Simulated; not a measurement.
SnS2 (Berndtite-2T):

```
Sn S
1.0
     3.63900    0.00000    0.00000
    -1.81950    3.15147    0.00000
     0.00000    0.00000    5.86800
Sn S
1 2
Direct
  0.00000 0.00000 0.00000
  0.66667 0.33333 0.75000
  0.33333 0.66667 0.25000
```

Base run:

* Program: an electronic-structure code
* Functional: PBEsol
* Potentials or basis: all-electron LAPW, non-relativistic
* Cutoff: 218 eV (chosen from the basis error)
* Basis error allowed: 0.002 eV/atom
* k mesh: 8 × 8 × 5
* Occupations: fermi-dirac, width 0.05 eV
* Spin: no spin polarisation

Its results: band gap on the k mesh 1.85 eV, indirect (least direct gap 2.36 eV); pressure 1.1 GPa; largest force 0.018 eV/Å.

The run is repeated on the same cell with these changes: potentials or basis from all-electron LAPW, non-relativistic to all-electron LAPW, inner shells corrected to Dirac's equation. What comes out?

Band gap on the k mesh 1.38 eV, indirect (least direct gap 1.87 eV); pressure 1.2 GPa; largest force 0.098 eV/Å.

Caveats: spin-orbit coupling is left out, which moves the levels of the heavy elements; this functional lacks dispersion, which binds the layers, so the pressure and a relaxed spacing across them are unreliable; relativity is left out, which matters for the heavier elements (some runs).

A k mesh can miss the band edges.

Cost: two timed runs behind this (PBEsol band structure; inputs of 3 atoms) needed 22 s of wall time each, on 2 threads of Intel Xeon at 2.5 GHz (Skylake/Cascade Lake). Launch command: `dft run input.yaml --threads 2 --pin off --max-ram 8192MiB --backend cpu --events-out ev --progress --plain --runs-dir out`. The hosts were shared, so the times are rough. The program was a development build.
